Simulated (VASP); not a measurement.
# Ho (Im-3m) in VASP: equation of state

How stiff is Ho in PBE, and what volume does it want? The cell is scaled to several volumes.

Program: VASP 6.6.1. These are calculated values, not measurements. Logs are shortened: lines on timing, memory, paths and dates and some standing lists are left out, and cuts for length are marked.

**1. Starting point**

It takes space group Im-3m (No. 229, cubic). Conventional cell: a = 3.981 Å, b = 3.981 Å, c = 3.981 Å, α = 90.00°, β = 90.00°, γ = 90.00°. Around Ho (site symmetry m-3m) lie 8 Ho at 3.45 Å.

This isn't the form of Ho at room conditions, which is hcp.

**2. Equation of state, PBE, collinear spin, ferromagnetic start, 29.65 Å³/atom (volume scaled by 0.94)**

INCAR reads:

```
ALGO = Normal
EDIFF = 1E-7
ENCUT = 520
GGA = PE
ISIF = 2
ISMEAR = -1
ISPIN = 2
LASPH = T
LCHARG = F
LMAXMIX = 6
LORBIT = 11
LREAL = F
LWAVE = F
MAGMOM = 4
NBANDS = 20
NELM = 100
PREC = Accurate
SIGMA = 0.05
```

KPOINTS reads:

```
k-points
0
Gamma
  9 9 9
```

POSCAR reads:

```
Ho
1.0
   -1.9498832992      1.9498832992      1.9498832992
    1.9498832992     -1.9498832992      1.9498832992
    1.9498832992      1.9498832992     -1.9498832992
Ho
1
Direct
    0.0000000000      0.0000000000      0.0000000000
```

Potentials or basis: VASP PAW PBE potentials, release 64 (Ho).

Command:

```sh
> cat potpaw_PBE.64/Ho/POTCAR > POTCAR
> mpirun -np 1 vasp_std > vasp.out
```

OUTCAR:

```text
EDIFF = 1E-7
   ENCUT = 520
   GGA = PE
   ISIF = 2
   ISMEAR = -1
   ISPIN = 2
   LASPH = T
   LORBIT = 11
   LREAL = F
   NELM = 100
   PREC = Accurate

 Found     35 irreducible k-points:

 Following reciprocal coordinates:
            Coordinates               Weight
  0.000000  0.000000  0.000000      1.000000
  0.111111  0.000000  0.000000     12.000000
  0.222222  0.000000  0.000000     12.000000
  0.333333  0.000000  0.000000     12.000000
  0.444444  0.000000  0.000000     12.000000
  0.111111  0.111111  0.000000     24.000000
   k-points           NKPTS =     35   k-points in BZ     NKDIM =     35   number of bands    NBANDS=     20
   number of dos      NEDOS =    301   number of ions     NIONS =      1
   total plane-waves  NPLWV =  21952
   dimension x,y,z NGX =    28 NGY =   28 NGZ =   28
   dimension x,y,z NGXF=    56 NGYF=   56 NGZF=   56
   ions per type =               1
   NGX,Y,Z   is equivalent  to a cutoff of  13.78, 13.78, 13.78 a.u.
   NGXF,Y,Z  is equivalent  to a cutoff of  27.57, 27.57, 27.57 a.u.
 SYSTEM =  unknown system
   PREC   = accura    normal or accurate (medium, high low for compatibility)
   ISTART =      0    job   : 0-new  1-cont  2-samecut
   ICHARG =      2    charge: 1-file 2-atom 10-const
   ISPIN  =      2    spin polarized calculation?
   LNONCOLLINEAR =      F non collinear calculations
   LSORBIT =      F    spin-orbit coupling
   LASPH  =      T    aspherical Exc in radial PAW
   ENCUT  =  520.0 eV  38.22 Ry    6.18 a.u.   6.28  6.28  6.28*2*pi/ulx,y,z
   NELM   =    100;   NELMIN=  2; NELMDL= -5     # of ELM steps
   EDIFF  = 0.1E-06   stopping-criterion for ELM
   LREAL  =      F    real-space projection
   EDIFFG = 0.1E-05   stopping-criterion for IOM
   NSW    =      0    number of steps for IOM
   IBRION =     -1    ionic relax: 0-MD 1-quasi-New 2-CG
   NFREE  =      0    steps in history (QN), initial steepest desc. (CG)
   ISIF   =      2    stress and relaxation
   ISYM   =      2    0-nonsym 1-usesym 2-fastsym
   POTIM  = 0.5000    time-step for ionic-motion
   TEBEG  =    0.0;   TEEND  =   0.0 temperature during run
   PSTRESS=    0.0 pullay stress
   NELECT =      21.0000    total number of electrons
   NUPDOWN=      -1.0000    fix difference up-down
   EMIN   =  10.00;   EMAX   =-10.00  energy-range for DOS
   EFERMI =   0.00;   METHOD = LEGACY
   ISMEAR =    -1;   SIGMA  =   0.05  broadening in eV -4-tet -1-fermi 0-gaus
   EFERMI_NEDOS =   21; number of points for ismear=-14 and -15
   IALGO  =     38    algorithm
   IMIX   =      4    mixing-type and parameters
     AMIX     =   0.40;   BMIX     =  1.00
     AMIX_MAG =   1.60;   BMIX_MAG =  1.00
  volume/ion in A,a.u.               =      29.65       200.12
  Fermi-wavevector in a.u.,A,eV,Ry     =   1.459215  2.757517 28.971003  2.129309
  Thomas-Fermi vector in A             =   2.575808
   LORBIT       =     11    0 simple, 1 ext, 2 COOP (PROOUT), +10 PAW based schemes
   GGA     = PE    functional components
   LHFCALC =     F    Hartree Fock is set to
   AEXX    =    0.0000 exact exchange contribution
   IVDW    =     0    specifies the selected vdW correction
   LEPSILON=     F    determine dielectric tensor
   LRPA    =     F    only Hartree local field effects (RPA)
 spin polarized calculation
  energy-cutoff  :      520.00
  volume of cell :       29.65
 maximum number of plane-waves:       808
 NGX is ok and might be reduce to    28
   NGX = 13   NGY = 13   NGZ = 13

 number of electron      21.0000011 magnetization       3.6384027

 Free energy of the ion-electron system (eV)
  ---------------------------------------------------
  ext. energy  EPLUGINS =         0.00000000
  ---------------------------------------------------
  free energy    TOTEN  =        -6.38021162 eV

  energy without entropy =       -6.30984075  energy(sigma->0) =       -6.34502619

 E-fermi :   3.0376     XC(G=0): -10.3816

 val. band max:        3.0300699272   @ k =  -0.4444  -0.4444   0.3333
 cond. band min:       3.0418441948   @ k =  -0.4444  -0.4444   0.1111
 fundamental gap:      0.0117742676
 Fermi energy:         3.0376009682

 spin component 1

 k-point     1 :       0.0000    0.0000    0.0000
  band No.  band energies     occupation
      1     -45.4418      1.00000
      2     -20.0279      1.00000
      3     -20.0279      1.00000
      4     -20.0279      1.00000
      5      -2.4881      1.00000
      6      -0.2977      1.00000
[... 12 lines left out ...]
     19      14.3557      0.00000
     20      14.3557      0.00000

 k-point     2 :       0.1111    0.0000    0.0000
  band No.  band energies     occupation
      1     -45.4338      1.00000
      2     -20.1262      1.00000
      3     -20.0578      1.00000
      4     -20.0286      1.00000
      5      -2.1080      1.00000
      6      -0.3167      1.00000
[... 12 lines left out ...]
     19      15.0499      0.00000
[... 51 lines left out ...]

 spin component 2

 k-point     1 :       0.0000    0.0000    0.0000
  band No.  band energies     occupation
      1     -43.8537      1.00000
      2     -18.8656      1.00000
      3     -18.8655      1.00000
      4     -18.8655      1.00000
      5      -2.2465      1.00000
      6       2.0470      1.00000
[... 12 lines left out ...]
     19      14.5185      0.00000
     20      14.5185      0.00000

 k-point     2 :       0.1111    0.0000    0.0000
  band No.  band energies     occupation
      1     -43.8447      1.00000
      2     -18.9755      1.00000
      3     -18.8983      1.00000
      4     -18.8664      1.00000
      5      -1.8563      1.00000
      6       2.0462      1.00000
[... 12 lines left out ...]
     19      15.2261      0.00000
     20      15.6646      0.00000

 k-point     3 :       0.2222    0.0000    0.0000
  band No.  band energies     occupation
      1     -43.8219      1.00000
      2     -19.2427      1.00000
      3     -18.9802      1.00000
      4     -18.8686      1.00000
      5      -0.8340      1.00000
      6       2.0524      1.00000
[... 12 lines left out ...]
     19      16.6497      0.00000
     20      17.0931      0.00000

 k-point     4 :       0.3333    0.0000    0.0000
  band No.  band energies     occupation
      1     -43.7959      1.00000
      2     -19.5291      1.00000
      3     -19.0714      1.00000
      4     -18.8713      1.00000
      5       0.3160      1.00000
      6       2.0955      1.00000
[... 12 lines left out ...]
     19      14.6973      0.00000
     20      18.9509      0.00000

 k-point     5 :       0.4444    0.0000    0.0000
  band No.  band energies     occupation
      1     -43.7788      1.00000
      2     -19.7073      1.00000
      3     -19.1299      1.00000
      4     -18.8731      1.00000
      5       0.8641      1.00000
      6       2.1132      1.00000
[... 12 lines left out ...]
     19      13.3381      0.00000
     20      16.3991      0.00000

 k-point     6 :       0.1111    0.1111    0.0000
  band No.  band energies     occupation
      1     -43.8289      1.00000
      2     -19.1589      1.00000
      3     -18.9367      1.00000
      4     -18.8920      1.00000
      5      -1.1410      1.00000
      6       2.0434      1.00000
[... 12 lines left out ...]
     19      16.1103      0.00000
     20      16.9042      0.00000

 [... further k-points ...]

------------------------ aborting loop because EDIFF is reached ----------------------------------------

 total charge

# of ion       s       p       d       f       tot
--------------------------------------------------
    1        2.128   5.708   0.453  10.284  18.573

 magnetization (x)

# of ion       s       p       d       f       tot
--------------------------------------------------
    1        0.004  -0.020   0.043   3.501   3.529

  FORCE on cell =-STRESS in cart. coord.  units (eV):
  Direction    XX          YY          ZZ          XY          YZ          ZX
  --------------------------------------------------------------------------------------
  -------------------------------------------------------------------------------------
  Total        0.8599750      0.8599750      0.8599750     -0.0000000      0.0000000     -0.0000000
  in kB       46.4633559     46.4633559     46.4633559     -0.0000000      0.0000000     -0.0000000
  external PRESSURE =      46.4633559 kB  Pullay stress =       0.0000000 kB

 VOLUME and BASIS-vectors are now :
 -----------------------------------------------------------------------------
  energy-cutoff  :      520.00
  volume of cell :       29.65
      direct lattice vectors                 reciprocal lattice vectors
    -1.949883299  1.949883299  1.949883299     0.000000000  0.256425603  0.256425603
     1.949883299 -1.949883299  1.949883299     0.256425603  0.000000000  0.256425603
     1.949883299  1.949883299 -1.949883299     0.256425603  0.256425603  0.000000000

  length of vectors
     3.377296943  3.377296943  3.377296943     0.362640565  0.362640565  0.362640565

 FORCES acting on ions
    electron-ion (+dipol)            ewald-force                    non-local-force                 convergence-correction
 -----------------------------------------------------------------------------------------------
   0.124E-13 -.100E-12 -.416E-13   -.613E-15 0.888E-17 0.623E-15   -.496E-23 -.165E-23 0.165E-23   -.797E-13 -.297E-12 0.574E-14
 -----------------------------------------------------------------------------------------------
   0.124E-13 -.100E-12 -.416E-13   -.613E-15 0.888E-17 0.623E-15   -.496E-23 -.165E-23 0.165E-23   -.797E-13 -.297E-12 0.574E-14

 POSITION                                       TOTAL-FORCE (eV/Angst)
 -----------------------------------------------------------------------------------
      0.00000      0.00000      0.00000         0.000000      0.000000     -0.000000
 -----------------------------------------------------------------------------------
    total drift:                               -0.000000     -0.000000     -0.000000

--------------------------------------------------------------------------------------------------------

  FREE ENERGIE OF THE ION-ELECTRON SYSTEM (eV)
  ---------------------------------------------------
  free  energy   TOTEN  =        -6.3802116232 eV

  energy  without entropy=       -6.3098407477  energy(sigma->0) =       -6.34502619

--------------------------------------------------------------------------------------------------------

--------------------------------------------------------------------------------------------------------

 total charge

# of ion       s       p       d       f       tot
--------------------------------------------------
    1        2.128   5.708   0.453  10.284  18.573

 magnetization (x)

# of ion       s       p       d       f       tot
--------------------------------------------------
    1        0.004  -0.020   0.043   3.501   3.529

=======================================================================
```

Wall time 2.4 min (1 thread of Intel Xeon Platinum 8488C (Sapphire Rapids), shared host); peak memory 0.2 GiB.

What came out:

- Free energy: -6.3802 eV
- Pressure: 4.6 GPa
- Band gap on the k mesh: none (metal or under the smearing width)
- Net moment: 3.64 μB per cell
- Site moments: Ho +3.53 μB
- Valence electrons inside the program's atomic spheres: Ho 18.57

Caveat: the magnetic or orbital state may not be the lowest; spin-orbit coupling is left out, which moves the levels of the heavy elements.

**3. Equation of state, PBE, collinear spin, ferromagnetic start, 30.29 Å³/atom (volume scaled by 0.96)**

INCAR reads:

```
SYSTEM = Ho
PREC = Accurate
ENCUT = 520
EDIFF = 1E-7
ISMEAR = -1
SIGMA = 0.05
LREAL = .FALSE.
LASPH = .TRUE.
NELM = 120
ALGO = Normal
ISIF = 2
LWAVE = .FALSE.
LCHARG = .FALSE.
ISPIN = 2
MAGMOM = 4
LORBIT = 11
LMAXMIX = 6
GGA = PE
NBANDS = 20
```

KPOINTS reads:

```
regular mesh
0
G
  9 9 9
  0 0 0
```

POSCAR reads:

```
Ho
1.0
   -1.9636153242      1.9636153242      1.9636153242
    1.9636153242     -1.9636153242      1.9636153242
    1.9636153242      1.9636153242     -1.9636153242
Ho
1
Direct
    0.0000000000      0.0000000000      0.0000000000
```

Potentials or basis: VASP PAW PBE potentials, release 64 (Ho).

Command:

```sh
> cat potpaw_PBE.64/Ho/POTCAR > POTCAR
> mpirun -np 1 vasp_std > vasp.out
```

Wall time 2 min (1 thread of Intel Xeon Platinum 8488C (Sapphire Rapids), shared host); peak memory 0.2 GiB.

The run converged. Its results:

```yaml
Free_energy: -6.3973 eV
Pressure: 3.8 GPa
Band_gap_on_the_k_mesh: none (metal or under the smearing width)
Net_moment: 3.64 μB per cell
Site_moments: Ho +3.52 μB
Valence_electrons_inside_the_program's_atomic_spheres: Ho 18.56
```

Caveat: the magnetic or orbital state may not be the lowest; spin-orbit coupling is left out, which moves the levels of the heavy elements.

**4. Equation of state, PBE, collinear spin, ferromagnetic start, 30.92 Å³/atom (volume scaled by 0.98)**

INCAR reads:

```
SYSTEM = Ho
PREC = Accurate ; ENCUT = 520
EDIFF = 1E-7 ; ISMEAR = -1
SIGMA = 0.05 ; LREAL = .FALSE.
LASPH = .TRUE. ; NELM = 120
ALGO = Normal ; ISIF = 2
LWAVE = .FALSE. ; LCHARG = .FALSE.
ISPIN = 2 ; MAGMOM = 4
LORBIT = 11 ; LMAXMIX = 6
GGA = PE ; NBANDS = 20
```

KPOINTS is that of step 3.

POSCAR reads:

```
Ho
1.0
   -1.9771579268      1.9771579268      1.9771579268
    1.9771579268     -1.9771579268      1.9771579268
    1.9771579268      1.9771579268     -1.9771579268
Ho
1
Direct
    0.0000000000      0.0000000000      0.0000000000
```

Command:

```sh
> cat potpaw_PBE.64/Ho/POTCAR > POTCAR
> mpirun -np 1 vasp_std > vasp.out
```

It took 2.1 min on 1 thread of Intel Xeon Platinum 8488C (Sapphire Rapids), shared host; peak memory 0.21 GiB.

The run converged. Its results:

| Item | Value |
| --- | --- |
| Free energy | -6.4112 eV |
| Pressure | 2.8 GPa |
| Band gap on the k mesh | none (metal or under the smearing width) |
| Net moment | 3.64 μB per cell |
| Site moments | Ho +3.52 μB |
| Valence electrons inside the program's atomic spheres | Ho 18.55 |

Caveat: the magnetic or orbital state may not be the lowest; spin-orbit coupling is left out, which moves the levels of the heavy elements.

**5. Equation of state, PBE, collinear spin, ferromagnetic start, 32.18 Å³/atom (volume scaled by 1.02)**

INCAR reads:

```
SYSTEM = Ho
ALGO     = Normal         ! electronic algorithm
EDIFF    = 1E-7           ! SCF threshold, eV
ENCUT    = 520            ! plane-wave cutoff, eV
GGA      = PE             ! functional
ISIF     = 2              ! what is computed and relaxed
ISMEAR   = -1             ! smearing method
ISPIN    = 2              ! spin polarisation
LASPH    = .True.         ! aspherical terms in the spheres
LCHARG   = .False.        ! write CHGCAR
LMAXMIX  = 6              ! l up to which the mixer works
LORBIT   = 11             ! projections on sites
LREAL    = .False.        ! projectors in reciprocal space
LWAVE    = .False.        ! write WAVECAR
MAGMOM   = 4              ! initial moments
NBANDS   = 20             ! bands
NELM     = 100            ! most SCF steps
PREC     = Accurate       ! precision mode
SIGMA    = 0.05           ! smearing width, eV
```

KPOINTS reads:

```
k-points
0
Gamma
  9 9 9
  0 0 0
```

POSCAR reads:

```
Ho
1.0
   -2.0037001265      2.0037001265      2.0037001265
    2.0037001265     -2.0037001265      2.0037001265
    2.0037001265      2.0037001265     -2.0037001265
Ho
1
Direct
    0.0000000000      0.0000000000      0.0000000000
```

Command:

```sh
> cat potpaw_PBE.64/Ho/POTCAR > POTCAR
> mpirun -np 1 vasp_std > vasp.out
```

Run time: 88 s. Hardware: 1 thread of Intel Xeon Platinum 8488C (Sapphire Rapids), shared host; peak memory 0.2 GiB.

It converged, with:

```
Free energy                                           : -6.4309 eV
Pressure                                              : 1.8 GPa
Band gap on the k mesh                                : none (metal or under the smearing width)
Net moment                                            : 3.65 μB per cell
Site moments                                          : Ho +3.52 μB
Valence electrons inside the program's atomic spheres : Ho 18.54
```

Caveat: the magnetic or orbital state may not be the lowest; spin-orbit coupling is left out, which moves the levels of the heavy elements.

**6. Equation of state, PBE, collinear spin, ferromagnetic start, 32.81 Å³/atom (volume scaled by 1.04)**

INCAR reads:

```
ALGO = Normal ; EDIFF = 1E-7
ENCUT = 520 ; GGA = PE
ISIF = 2 ; ISMEAR = -1
ISPIN = 2 ; LASPH = T
LCHARG = F ; LMAXMIX = 6
LORBIT = 11 ; LREAL = F
LWAVE = F ; MAGMOM = 4
NBANDS = 20 ; NELM = 120
PREC = Accurate ; SIGMA = 0.05
```

KPOINTS reads:

```
k-points
0
Gamma
  9 9 9
```

POSCAR reads:

```
Ho
1.0
   -2.0167115309      2.0167115309      2.0167115309
    2.0167115309     -2.0167115309      2.0167115309
    2.0167115309      2.0167115309     -2.0167115309
Ho
1
Direct
    0.0000000000      0.0000000000      0.0000000000
```

Potentials or basis: VASP PAW PBE potentials, release 64 (Ho).

Command:

```sh
> cat potpaw_PBE.64/Ho/POTCAR > POTCAR
> mpirun -np 1 vasp_std > vasp.out
```

Run time: 81 s. Hardware: 1 thread of Intel Xeon Platinum 8488C (Sapphire Rapids), shared host; peak memory 0.2 GiB.

The run converged. Its results:

| Quantity | Value |
| --- | --- |
| Free energy | -6.4371 eV |
| Pressure | 1.2 GPa |
| Band gap on the k mesh | none (metal or under the smearing width) |
| Net moment | 3.66 μB per cell |
| Site moments | Ho +3.52 μB |
| Valence electrons inside the program's atomic spheres | Ho 18.53 |

Caveat: the magnetic or orbital state may not be the lowest; spin-orbit coupling is left out, which moves the levels of the heavy elements.

**7. Equation of state, PBE, collinear spin, ferromagnetic start, 33.44 Å³/atom (volume scaled by 1.06)**

INCAR reads:

```
ALGO = Normal
EDIFF = 1E-7
ENCUT = 520
GGA = PE
ISIF = 2
ISMEAR = -1
ISPIN = 2
LASPH = T
LCHARG = F
LMAXMIX = 6
LORBIT = 11
LREAL = F
LWAVE = F
MAGMOM = 4
NBANDS = 20
NELM = 100
PREC = Accurate
SIGMA = 0.05
```

KPOINTS is that of step 6.

POSCAR reads:

```
Ho
1.0
   -2.0295571736      2.0295571736      2.0295571736
    2.0295571736     -2.0295571736      2.0295571736
    2.0295571736      2.0295571736     -2.0295571736
Ho
1
Direct
    0.0000000000      0.0000000000      0.0000000000
```

Command:

```sh
> cat potpaw_PBE.64/Ho/POTCAR > POTCAR
> mpirun -np 1 vasp_std > vasp.out
```

Run time: 2.2 min. Hardware: 1 thread of Intel Xeon Platinum 8488C (Sapphire Rapids), shared host; peak memory 0.2 GiB.

Results (log left out):

```yaml
Free_energy: -6.4413 eV
Pressure: 0.7 GPa
Band_gap_on_the_k_mesh: none (metal or under the smearing width)
Net_moment: 3.68 μB per cell
Site_moments: Ho +3.52 μB
Valence_electrons_inside_the_program's_atomic_spheres: Ho 18.53
```

Caveat: the magnetic or orbital state may not be the lowest; spin-orbit coupling is left out, which moves the levels of the heavy elements.

**8. Equation of state, PBE, collinear spin, ferromagnetic start**

Potentials or basis: VASP PAW PBE potentials, release 64 (Ho).

This step only gathers the single runs of the series.

Results:

* Equilibrium volume: 34.57 Å³/atom (rough: see the caveat)
* Bulk modulus: 22 GPa (rough)

Energy against volume, from the lowest point:
| volume (Å³/atom) | energy (meV/atom) |
| --- | --- |
| 29.654 | 61.04 |
| 30.285 | 44.00 |
| 30.916 | 30.03 |
| 31.547 | 18.92 |
| 32.178 | 10.38 |
| 32.809 | 4.12 |
| 33.440 | 0.00 |

Caveat: the magnetic or orbital state may not be the lowest; the minimum lies near or beyond the end of the volumes run; spin-orbit coupling is left out, which moves the levels of the heavy elements. The state reached can hang on the start; a lower one may exist.
